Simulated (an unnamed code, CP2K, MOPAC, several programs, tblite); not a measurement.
Energy against volume for CaC2 (Immm) from a database structure, at fixed shape and fractional coordinates, computed by several methods (PBE and r2SCAN, where shown, with plane waves in the unnamed code); the cell shown is that of r2SCAN. With free coordinates or axes held, a curve is too stiff, and on another method's shape its minimum isn't the method's own volume. Space group Immm (No. 71), orthorhombic; a = 3.779 Å, b = 4.870 Å, c = 5.330 Å in the conventional setting, 16.35 Å³ an atom. Ca has 8 C at 2.62–2.74 Å; C has 1 C at 1.25 Å and 4 Ca at 2.62–2.74 Å. Calculated for a static, non-magnetic cell. Energies count from each curve's lowest point; fits are third-order Birch-Murnaghan.

Space group Immm (No. 71). a = 3.779 Å, b = 4.870 Å, c = 5.330 Å, α = 90.00°, β = 90.00°, γ = 90.00°

| atom | site | symmetry | x | y | z |
| --- | --- | --- | --- | --- | --- |
| Ca | 2a | mmm | 0.0000 | 0.0000 | 0.0000 |
| C | 4h | m2m | 0.5000 | 0.6282 | 0.0000 |

PM7 (MOPAC), on the shape of the cell shown, as a cluster of 72 atoms at the zone centre:

| V (Å³/atom) | E (meV/atom) |
| --- | --- |
| 14.388 | 11.83 |
| 15.369 | 0.00 |
| 16.350 | 62.74 |
| 17.331 | 198.02 |
| 18.312 | 322.08 |

The points scatter about a smooth fit, so no fit is quoted.

light PBE (260 eV, its own mesh), on the shape of the cell shown:
```tsv
V (Å³/atom)	E (meV/atom)
15.042	48.45
15.696	17.52
16.350	0.00
17.004	3.66
17.658	9.12
18.312	29.28
```
The points scatter about a smooth fit, as a low cutoff and a light mesh can make them, so no fit is quoted.

GFN1-xTB (tblite), on the shape of the cell shown, as a cluster of 72 atoms at the zone centre:
```
V (Å³/atom)  E (meV/atom)
     14.388         23.56
     15.369          0.00
     16.350         12.75
     17.331         52.36
     18.312        111.65
```
V₀ = 15.47 Å³ an atom and B₀ = 90 GPa.

PBE/DZVP (CP2K), on the shape of the cell shown:
```
V (Å³/atom)  E (meV/atom)
     14.388        104.64
     15.369         27.92
     16.350          0.00
     17.331          8.91
     18.312         45.69
```
V₀ = 16.57 Å³ an atom and B₀ = 95 GPa.

Task: PBE, on the shape of its own relaxed cell, gives
```csv
V (Å³/atom),E (meV/atom)
15.529,18.81
16.025,4.46
16.521,0.00
17.016,4.07
17.512,15.55
```
What equilibrium volume and bulk modulus follow?

Result: V₀ = 16.52 Å³ an atom and B₀ = 92 GPa.

Wall times, where recorded: PBE single point in the unnamed code (11 runs, 6 atoms), 0.54 to 3 s each on 2 threads. They ran on Arm Neoverse V2. The hosts were shared, so the times are rough. The unnamed code was a development build.
